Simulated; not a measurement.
# SrNbO3: the effect of functional

SrNbO3:

```
CELL_PARAMETERS angstrom
4.06969 0.00000 0.00000
0.00000 4.06969 0.00000
0.00000 0.00000 4.06969
ATOMIC_POSITIONS crystal
Nb 0.00000 0.00000 0.00000
Sr 0.50000 0.50000 0.50000
O 0.50000 0.00000 0.00000
O 0.00000 0.00000 0.50000
O 0.00000 0.50000 0.00000
```

The cell comes from a database or a generator and needn't be the stable form of this composition.

Alike in all runs:

| Property | Result |
| --- | --- |
| Program | unnamed code |
| Task | band structure |
| Potentials or basis | all-electron LAPW, scalar-relativistic |
| Basis error allowed | 0.002 eV/atom |
| k mesh | 7 × 7 × 7 |
| Occupations | fermi-dirac, width 0.05 eV |
| Spin | no spin polarisation |

| functional | cutoff | pressure (GPa) |
| --- | --- | --- |
| PBEsol | 349 eV (chosen from the basis error) | -6.8 |
| LDA | 349 eV (chosen from the basis error) | -11.2 |
| r2SCAN | 350 eV (chosen from the basis error) | ? |

What does the run with functional r2SCAN give?

Pressure -4.5 GPa.

Caveats: an odd number of electrons without spin polarisation forces a metal; a magnetic or distorted state may lie lower.

Wall-clock times with 5 atoms in the input: LDA band structure, 16 s; PBEsol band structure, 17 s; r2SCAN band structure, 18 s. They ran on 4 threads of Arm Neoverse V1. This isn't a like-for-like benchmark. The hosts were shared, so the times are rough. The program was a development build.
